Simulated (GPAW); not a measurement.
Input of a GPAW 26.7.0 run:

The input run.py:

```python
from ase import Atoms
from ase.filters import FrechetCellFilter
from ase.io import write
from ase.optimize import BFGS
from ase.units import GPa
from gpaw import GPAW, PW, setup_paths

setup_paths.insert(0, '.')

atoms = Atoms(['Rh'],
              cell=[[0.0, 1.89785, 1.89785],
                    [1.89785, 0.0, 1.89785],
                    [1.89785, 1.89785, 0.0]],
              scaled_positions=[[0.0, 0.0, 0.0]],
              pbc=True)

calc = GPAW(mode=PW(600),
            xc='PBEsol',
            kpts={'size': (12, 12, 12), 'gamma': True},
            occupations={'name': 'fermi-dirac', 'width': 0.05},
            nbands=16,
            convergence={'density': 1e-05, 'forces': 0.0001},
            maxiter=150,
            txt='gpaw.txt')
atoms.calc = calc
opt = BFGS(FrechetCellFilter(atoms, scalar_pressure=5 * GPa), trajectory='relax.traj', logfile='-')
done = opt.run(fmax=0.02, steps=60)
calc.write('gs.gpw')
write('result.traj', atoms)
print('Converged:', done)
print('Cell:', atoms.cell.cellpar().round(4))
print('Volume:', round(atoms.get_volume(), 4))
print(atoms.get_scaled_positions().round(5))
```

Potentials or basis: PAW data sets generated in the run's folder for this functional, pw.

The run is started by

```sh
$ gpaw-setup -f PBEsol Rh
$ OMP_NUM_THREADS=1 python run.py
```

Question: Predict the relaxed cell.

Answer: a = 2.665 Å, b = 2.665 Å, c = 2.665 Å, α = 60.00°, β = 60.00°, γ = 60.00°.

Question: Predict the space group after relaxing (to 0.05 Å).

Answer: Fm-3m (No. 225).

Step by step:
```tsv
step	energy change (eV)	largest force (eV/Å)	pressure (GPa)	volume (Å³)
1	0.0000	0.0000	-1.44	13.67
2	0.0039	0.0000	5.66	13.35
3	0.0030	0.0000	4.98	13.38
```

Caveat: the real-space grid changes only in steps as the cell moves.

The PBEsol cell relaxation behind this took 17 s on one thread of Intel Xeon 6975P-C (Granite Rapids). The host was shared with other jobs.
